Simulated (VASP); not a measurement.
Crystal: Cs2SnBr6.

```
Cs Sn Br
1.0
     0.00000    5.49314    5.49314
     5.49314    0.00000    5.49314
     5.49314    5.49314    0.00000
Cs Sn Br
2 1 6
Cartesian
  8.2397 8.2397 8.2397
  2.7466 2.7466 2.7466
  0.0000 0.0000 0.0000
  5.4931 5.4931 2.6296
  5.4931 5.4931 8.3567
  2.6296 5.4931 5.4931
  5.4931 2.6296 5.4931
  8.3567 5.4931 5.4931
  5.4931 8.3567 5.4931
```

The cell is a database's computed one.

```yaml
Program: VASP 6.6.1
Task: relaxation of cell and atoms
Functional: PBEsol
Potentials_or_basis: VASP PAW PBE potentials, release 64 (Cs_sv, Sn_d, Br)
Cutoff: 600 eV
k_mesh: 4 × 4 × 4
Occupations: gaussian, width 0.03 eV
Spin: no spin polarisation
```

At the start: pressure -0.5 GPa; volume 36.83 Å³/atom.

Problem. How do energy, volume and symmetry change on relaxing?

Solution. Over 9 steps the energy falls by 2.5 meV/atom and the volume is 35.15 Å³/atom (-4.6 %); space group Fm-3m (No. 225, to 0.05 Å).

Step by step:
```tsv
step	energy change (eV)	largest force (eV/Å)	pressure (GPa)	volume (Å³)
1	0.0000	0.0161	-0.48	331.51
2	-0.0087	0.1045	-0.07	326.27
3	-0.0088	0.1200	0.00	325.63
4	-0.0127	0.1034	-0.01	324.04
5	-0.0205	0.0546	0.02	319.31
6	-0.0175	0.0442	0.12	309.99
7	-0.0224	0.0186	0.06	315.74
8	-0.0222	0.0228	-0.09	317.25
9	-0.0225	0.0024	0.00	316.32
```

Final structure:
```
Cs Sn Br
1.0
     0.00000    5.40797    5.40797
     5.40797    0.00000    5.40797
     5.40797    5.40797    0.00000
Cs Sn Br
2 1 6
Direct
  0.75000 0.75000 0.75000
  0.25000 0.25000 0.25000
  0.00000 0.00000 0.00000
  0.24257 0.24257 0.75743
  0.75743 0.75743 0.24257
  0.75743 0.24257 0.24257
  0.24257 0.75743 0.24257
  0.24257 0.75743 0.75743
  0.75743 0.24257 0.75743
```

Caveat: the PAW data sets were made with another functional, which shifts forces and pressure a little.

Run time: the PBEsol cell relaxation behind this (9 atoms in its input) took 7.5 min on 4 MPI ranks of Intel Xeon Platinum 8259CL (Skylake/Cascade Lake). Launch command: `mpirun -np 4 vasp_std > vasp.out`. The host was shared, so the time is rough.
